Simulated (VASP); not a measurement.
GaP:

```
Ga P
1.0
     3.84172    0.00000    0.00000
    -1.92086    3.32703    0.00000
     0.00000    0.00000    6.33293
Ga P
2 2
Direct
  0.33333 0.66667 0.00005
  0.66667 0.33333 0.50005
  0.33333 0.66667 0.37395
  0.66667 0.33333 0.87395
```

Measurements of this composition are mostly on another form, of space group No. 216.

```yaml
Program: VASP 6.6.1
Task: relaxation of cell and atoms
Functional: PBEsol
Dispersion: D3
Potentials_or_basis: VASP PAW PBE potentials, release 64 (Ga_d, P)
Cutoff: 600 eV
k_mesh: 8 × 8 × 4
Occupations: fermi-dirac, width 0.05 eV
Spin: no spin polarisation
```

At the start: pressure -2.1 GPa; volume 20.24 Å³/atom.

Task: How do energy, volume and symmetry change on relaxing?

Result: Over 6 steps the energy falls by 2.9 meV/atom and the volume is 19.79 Å³/atom (-2.2 %); space group P6_3mc (No. 186, to 0.05 Å).

The path:
```csv
step,energy change (eV),largest force (eV/Å),pressure (GPa),volume (Å³)
1,0.0000,0.0124,-2.07,80.94
2,-0.0067,0.0272,1.37,77.92
3,-0.0116,0.0218,-0.03,79.12
4,-0.0116,0.0209,0.07,79.08
5,-0.0116,0.0079,-0.19,79.18
6,-0.0116,0.0112,-0.09,79.16
```

Final structure:
```
Ga P
1.0
     3.81176    0.00000    0.00000
    -1.90588    3.30108    0.00000
     0.00000    0.00000    6.29120
Ga P
2 2
Direct
  0.33333 0.66667 0.00023
  0.66667 0.33333 0.50023
  0.33333 0.66667 0.37377
  0.66667 0.33333 0.87377
```

Caveat: the PAW data sets were made with another functional, which shifts forces and pressure a little.

The PBEsol+D3 cell relaxation behind this (4 atoms in its input) took 3.2 min of wall time on one MPI rank of Intel Xeon Platinum 8488C (Sapphire Rapids). Command: `mpirun -np 1 vasp_std > vasp.out`. The host was shared with other jobs.
